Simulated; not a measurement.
Input, command and steps of a relaxation.

```yaml
crystal:
  lattice:
    - [5.5278124674, 3.1914840161, 6.7579086874]
    - [-5.5278124674, 3.1914840161, 6.7579086874]
    - [0.0, -6.3829680322, 6.7579086874]
  atoms:
    - { symbol: Si, position: [0.9962925256, 0.3246976175, 0.6768262253] }
    - { symbol: Zr, position: [1.0, 0.6666666667, 0.3333333333] }
    - { symbol: Zr, position: [0.3333333333, 0.0, 0.6666666667] }
    - { symbol: Zr, position: [0.0, 0.0, 0.0] }
    - { symbol: Zr, position: [0.3333333333, 0.3333333333, 0.3333333333] }
    - { symbol: Zr, position: [0.6666666667, 0.6666666667, 0.6666666667] }
    - { symbol: Zr, position: [0.3333333333, 0.6666666667, 0.0] }
    - { symbol: Zr, position: [0.6666666667, 0.0, 0.3333333333] }
    - { symbol: Zr, position: [0.6666666667, 0.3333333333, 0.0] }
    - { symbol: S, position: [0.4841167653, 0.4841167653, 0.8174500986] }
    - { symbol: S, position: [0.4841167653, 0.8174500986, 0.4841167653] }
    - { symbol: S, position: [0.8178995752, 0.1410700754, 0.8083572807] }
    - { symbol: S, position: [0.4841167653, 0.1507834319, 0.1507834319] }
    - { symbol: S, position: [0.8256329274, 0.4823804288, 0.4876070394] }
    - { symbol: S, position: [0.1507834319, 0.8174500986, 0.8174500986] }
    - { symbol: S, position: [0.8174500986, 0.8174500986, 0.1507834319] }
    - { symbol: S, position: [0.1532033342, 0.1556474624, 0.4762160492] }
    - { symbol: S, position: [0.1507834319, 0.4841167653, 0.1507834319] }
    - { symbol: S, position: [0.1890135338, 0.5208514681, 0.5148341461] }
    - { symbol: S, position: [0.1825499014, 0.8492165681, 0.1825499014] }
    - { symbol: S, position: [0.5158832347, 0.1825499014, 0.5158832347] }
    - { symbol: S, position: [0.1742358127, 0.1847210404, 0.8459304333] }
    - { symbol: S, position: [0.5158832347, 0.5158832347, 0.1825499014] }
    - { symbol: S, position: [0.8492165681, 0.8492165681, 0.5158832347] }
    - { symbol: S, position: [0.5158832347, 0.8492165681, 0.8492165681] }
    - { symbol: S, position: [0.8492165681, 0.1825499014, 0.1825499014] }
    - { symbol: S, position: [0.8493284725, 0.5199931535, 0.8543286901] }
  host:
    lattice:
      - [3.6852083116, 0.0, 0.0]
      - [-1.8426041558, 3.1914840161, 0.0]
      - [0.0, 0.0, 6.7579086874]
    atoms:
      - { symbol: Zr, position: [0.0, 0.0, 0.0] }
      - { symbol: S, position: [0.6666666667, 0.3333333333, 0.7856836291] }
      - { symbol: S, position: [0.3333333333, 0.6666666667, 0.2143163709] }
basis:
  ecutwfc: 420
  xc_grid: 2
kpoints:
  mp_grid: { grid: [2, 2, 2], shift: [0.5, 0.5, 0.5] }
hamiltonian:
  xc: pbe
scf:
  occupations: { method: gaussian, width: 0.01 }
output:
  forces: true
  stress: false
  eigenvalues: true
  charged_corrections:
    defect_position: [1.0, 0.33333333, 0.66666667]
    epsilon: [[53.0185, 0.0, 0.0], [0.0, 53.0185, 0.0], [0.0, 0.0, 3.7275]]
  write_density: true
  write_potential: true
  elf: true
  volumetric_format: npy
relax:
  adjacent_minimum: "off"
  f_tol: 0.025
  max_steps: 45
```

```bash
dft run input.yaml --threads 4 --pin off --max-ram 10240MiB --backend cpu --events-out ev --progress --plain --runs-dir out
```

All numbers below come from DFT PBE, scalar-relativistic, plane waves, PAW.

The cell holds a point defect: Si on a Zr site (a), neutral.

Of 6 frames 5 are shown, positions in Å and forces in eV/Å; the SCF threshold varies from step to step.

```xyz
27
Lattice="5.5278 3.1915 6.7579 -5.5278 3.1915 6.7579 0.0000 -6.3830 6.7579" Properties=species:S:1:pos:R:3:forces:R:3 pbc="T T T" step=1 free_energy_over_end_meV_per_atom=39.11
Si    3.7125   -0.1042   13.5011   -0.0956    0.1943   -0.1606
Zr    1.8426    3.1915   13.5158    0.2835   -0.0247    0.3091
Zr    1.8426   -3.1915    6.7579    0.0879    0.2302   -0.2559
Zr    0.0000    0.0000    0.0000    0.0487   -0.2954   -0.2698
Zr    0.0000    0.0000    6.7579   -0.2745   -0.0453    0.3054
Zr    0.0000    0.0000   13.5158    0.0684    0.0239    0.0652
Zr   -1.8426    3.1915    6.7579   -0.0092   -0.1309   -0.1780
Zr    3.6852    0.0000    6.7579   -0.0010   -0.0319    0.1795
Zr    1.8426    3.1915    6.7579   -0.0044    0.1339   -0.0433
S     0.0000   -2.1277   12.0675    0.0669    0.0179    0.0491
S    -1.8426    1.0638   12.0675   -0.0013   -0.0771   -0.0239
S     3.7414   -2.0992   11.9434   -0.3293    0.8418    1.3616
S     1.8426    1.0638    5.3096    0.0546    0.1015   -0.0224
S     1.8974    1.0621   12.1346    0.7253   -0.7671    0.2651
S    -3.6852   -2.1277   12.0675    0.0612    0.0408    0.0667
S     0.0000    4.2553   12.0675   -0.0043    0.0176   -0.0621
S    -0.0135   -2.0540    5.3054   -0.5891   -1.0584    0.4830
S    -1.8426    1.0638    5.3096   -0.0496    0.1263    0.0352
S    -1.8343   -1.0206    8.2764   -0.0239   -0.7640   -0.8367
S    -3.6852    2.1277    8.2062   -0.0692    0.1453    0.0418
S     1.8426   -1.0638    8.2062    0.0968   -0.0543   -0.0216
S    -0.0580   -4.2539    8.1425   -0.8908    0.6686   -0.2070
S     0.0000    2.1277    8.2062    0.1218    0.1977   -0.0142
S     0.0000    2.1277   14.9641   -0.0982    0.0166   -0.0548
S    -1.8426   -1.0638   14.9641   -0.0920    0.0914    0.0596
S     3.6852    2.1277    8.2062    0.0009    0.0741   -0.1197
S     1.8205   -1.0830   15.0272    0.9165    0.3271   -0.9516
27
Lattice="5.5278 3.1915 6.7579 -5.5278 3.1915 6.7579 0.0000 -6.3830 6.7579" Properties=species:S:1:pos:R:3:forces:R:3 pbc="T T T" step=2 free_energy_over_end_meV_per_atom=6.80
Si    3.6990   -0.0505   13.5061   -0.0557   -0.0174   -0.0369
Zr    1.8644    3.1745   13.5317   -0.0667    0.0780    0.0448
Zr    1.8441   -3.1774    6.7431    0.0161   -0.0626    0.0247
Zr    0.0057   -0.0042   -0.0118   -0.0446   -0.0511   -0.0648
Zr   -0.0215   -0.0241    6.7706    0.1155    0.1299    0.0155
Zr    0.0117    0.0033   13.5182   -0.0385   -0.0900    0.0881
Zr   -1.8412    3.1885    6.7468    0.0279    0.0891   -0.0363
Zr    3.6852   -0.0024    6.7681   -0.0434    0.1547    0.0382
Zr    1.8377    3.1998    6.7542    0.0390   -0.0787   -0.0635
S     0.0068   -2.1214   12.0698   -0.0983    0.0118   -0.0127
S    -1.8353    1.0585   12.0640    0.0076   -0.0115   -0.0534
S     3.6928   -2.0024   12.1055   -0.0152    0.4967    0.3627
S     1.8398    1.0691    5.3184   -0.0256   -0.0674   -0.0412
S     1.9650    0.9941   12.1551    0.4415   -0.2344    0.2169
S    -3.6767   -2.1196   12.0710    0.0065   -0.0381   -0.0154
S     0.0080    4.2463   12.0679    0.0370    0.0286   -0.0083
S    -0.0864   -2.1661    5.3627   -0.4758   -0.3101    0.2809
S    -1.8475    1.0724    5.3128    0.0167   -0.0537    0.0517
S    -1.8386   -1.1431    8.1789   -0.0093   -0.5169   -0.3253
S    -3.6899    2.1419    8.2078   -0.0191   -0.0279    0.0229
S     1.8508   -1.0706    8.2070   -0.0285    0.0415   -0.0345
S    -0.1381   -4.1882    8.1186   -0.3405    0.2845   -0.2301
S     0.0116    2.1451    8.2001   -0.0463   -0.0678    0.0648
S    -0.0074    2.1290   14.9619    0.0464   -0.0036   -0.0053
S    -1.8534   -1.0526   14.9626    0.0308    0.0085    0.0138
S     3.6853    2.1402    8.1892    0.0633   -0.1095    0.0151
S     1.9365   -1.0355   14.9140    0.4593    0.4172   -0.3123
27
Lattice="5.5278 3.1915 6.7579 -5.5278 3.1915 6.7579 0.0000 -6.3830 6.7579" Properties=species:S:1:pos:R:3:forces:R:3 pbc="T T T" step=3 free_energy_over_end_meV_per_atom=0.79
Si    3.6859   -0.0127   13.5147    0.0319    0.0459   -0.0228
Zr    1.8588    3.1789   13.5347    0.0165   -0.0685   -0.0095
Zr    1.8335   -3.1858    6.7456   -0.1099   -0.0251   -0.0315
Zr   -0.0125    0.0127   -0.0180   -0.0208    0.1194   -0.0059
Zr   -0.0076   -0.0199    6.7628   -0.0432   -0.0620   -0.0100
Zr    0.0202   -0.0041   13.5316    0.0763    0.0467   -0.0373
Zr   -1.8440    3.1918    6.7469   -0.0282    0.0083    0.0119
Zr    3.6877    0.0067    6.7684    0.0235   -0.0413   -0.0353
Zr    1.8446    3.2022    6.7549    0.0773    0.0832   -0.0099
S    -0.0052   -2.1208   12.0752    0.0189   -0.0366    0.0393
S    -1.8313    1.0483   12.0668    0.0182    0.0443    0.0061
S     3.6818   -1.9206   12.1466   -0.0186   -0.2073    0.1202
S     1.8370    1.0665    5.3134    0.0053    0.0064   -0.0400
S     2.0344    0.9564   12.1706   -0.2189    0.1210    0.0927
S    -3.6803   -2.1275   12.0673    0.0194   -0.0033    0.0206
S     0.0185    4.2612   12.0699   -0.0262   -0.0626   -0.0384
S    -0.1764   -2.2272    5.3990    0.1617    0.0982    0.0935
S    -1.8447    1.0602    5.3251    0.0124    0.0465    0.0061
S    -1.8352   -1.2560    8.1173   -0.0105    0.1193   -0.0419
S    -3.7082    2.1416    8.2041    0.0685   -0.0339    0.0269
S     1.8492   -1.0684    8.1950    0.0100    0.0356   -0.0023
S    -0.1833   -4.1487    8.1040    0.1751   -0.0994   -0.0812
S     0.0091    2.1299    8.2040    0.0022   -0.0087    0.0240
S     0.0019    2.1272   14.9613   -0.0247    0.0194   -0.0091
S    -1.8507   -1.0463   14.9626    0.0214   -0.0517    0.0396
S     3.6940    2.1264    8.1948   -0.0519    0.0018   -0.0264
S     2.0313   -0.9677   14.8757   -0.1860   -0.0955   -0.0795
27
Lattice="5.5278 3.1915 6.7579 -5.5278 3.1915 6.7579 0.0000 -6.3830 6.7579" Properties=species:S:1:pos:R:3:forces:R:3 pbc="T T T" step=4 free_energy_over_end_meV_per_atom=0.72
Si    3.6900   -0.0058   13.5066   -0.0370    0.0179    0.0787
Zr    1.8510    3.1870   13.5287   -0.0233   -0.0016    0.0012
Zr    1.8438   -3.1886    6.7451   -0.0054    0.0019    0.0664
Zr    0.0047   -0.0009   -0.0151   -0.0128   -0.0156    0.0350
Zr   -0.0084   -0.0069    6.7635    0.0430    0.0684    0.0221
Zr    0.0027    0.0040   13.5217    0.0139   -0.0192    0.0349
Zr   -1.8393    3.1934    6.7853    0.0462   -0.0091   -0.0006
Zr    3.6822    0.0071    6.7274   -0.0024    0.0048    0.0449
Zr    1.8449    3.1970    6.7576   -0.0288   -0.0216    0.0245
S    -0.0111   -2.1351   12.0953   -0.0355    0.0138   -0.0636
S    -1.8342    1.0547   12.0458   -0.0288   -0.0722   -0.0261
S     3.6864   -1.9596   12.1894    0.0214    0.1391   -0.2009
S     1.8263    1.0756    5.2865   -0.0380   -0.0105    0.0133
S     1.9899    0.9782   12.1965    0.1393   -0.0488   -0.1655
S    -3.6572   -2.1376   12.0838   -0.0296    0.0019   -0.0335
S     0.0164    4.2486   12.0418    0.0576    0.0751    0.0191
S    -0.1477   -2.2073    5.4300   -0.1052   -0.0863   -0.1674
S    -1.8436    1.0862    5.3355    0.0057   -0.0287   -0.0203
S    -1.8414   -1.2351    8.0979    0.0113   -0.1170    0.0731
S    -3.6893    2.1237    8.2298   -0.0961   -0.0005   -0.0146
S     1.8592   -1.0528    8.1816    0.0075   -0.0301    0.0067
S    -0.1505   -4.1723    8.0744   -0.0572    0.0604    0.1218
S     0.0198    2.1261    8.2304    0.0048   -0.0437   -0.0088
S    -0.0200    2.1424   14.9451   -0.0003   -0.0048    0.0230
S    -1.8428   -1.0497   14.9894   -0.0332    0.0687   -0.0317
S     3.6871    2.1103    8.1777    0.0501   -0.0024    0.0339
S     1.9895   -0.9780   14.8427    0.1326    0.0599    0.1350
27
Lattice="5.5278 3.1915 6.7579 -5.5278 3.1915 6.7579 0.0000 -6.3830 6.7579" Properties=species:S:1:pos:R:3:forces:R:3 pbc="T T T" step=6 free_energy_over_end_meV_per_atom=0.00
Si    3.6880   -0.0006   13.5146   -0.0052    0.0073    0.0026
Zr    1.8508    3.1819   13.5215    0.0029   -0.0037   -0.0035
Zr    1.8315   -3.1902    6.7541    0.0056   -0.0002    0.0012
Zr   -0.0052    0.0132   -0.0051    0.0050   -0.0102    0.0029
Zr   -0.0055   -0.0110    6.7600    0.0015    0.0020   -0.0015
Zr    0.0150    0.0014   13.5182    0.0002   -0.0008   -0.0014
Zr   -1.8400    3.1922    6.7840   -0.0037    0.0020   -0.0039
Zr    3.6863    0.0021    6.7300    0.0012   -0.0020    0.0050
Zr    1.8506    3.2042    6.7577   -0.0012   -0.0053    0.0003
S    -0.0112   -2.1337   12.0888   -0.0042   -0.0025   -0.0016
S    -1.8385    1.0447   12.0512   -0.0011   -0.0022   -0.0013
S     3.6865   -1.9423   12.1673   -0.0022    0.0162   -0.0013
S     1.8263    1.0741    5.2940   -0.0014    0.0007   -0.0011
S     2.0049    0.9725   12.1722    0.0136   -0.0056    0.0029
S    -3.6686   -2.1348   12.0858    0.0027   -0.0021   -0.0009
S     0.0208    4.2634   12.0516    0.0023    0.0029   -0.0006
S    -0.1588   -2.2187    5.4106   -0.0128   -0.0063    0.0018
S    -1.8416    1.0789    5.3328    0.0008    0.0044   -0.0028
S    -1.8395   -1.2493    8.1059   -0.0024   -0.0133   -0.0055
S    -3.7014    2.1213    8.2218   -0.0040   -0.0003    0.0006
S     1.8582   -1.0565    8.1841    0.0046    0.0022    0.0026
S    -0.1577   -4.1629    8.1013   -0.0136    0.0090    0.0016
S     0.0191    2.1194    8.2222    0.0030   -0.0021    0.0012
S    -0.0129    2.1363   14.9450   -0.0048    0.0025    0.0019
S    -1.8425   -1.0429   14.9793    0.0003    0.0012   -0.0001
S     3.6882    2.1136    8.1830    0.0002   -0.0037    0.0026
S     2.0057   -0.9720   14.8622    0.0126    0.0099   -0.0016
```

The run took 55 s on 4 threads of Intel(R) Xeon(R) Platinum 8488C (Sapphire Rapids), on a shared host, peak memory 2 GiB.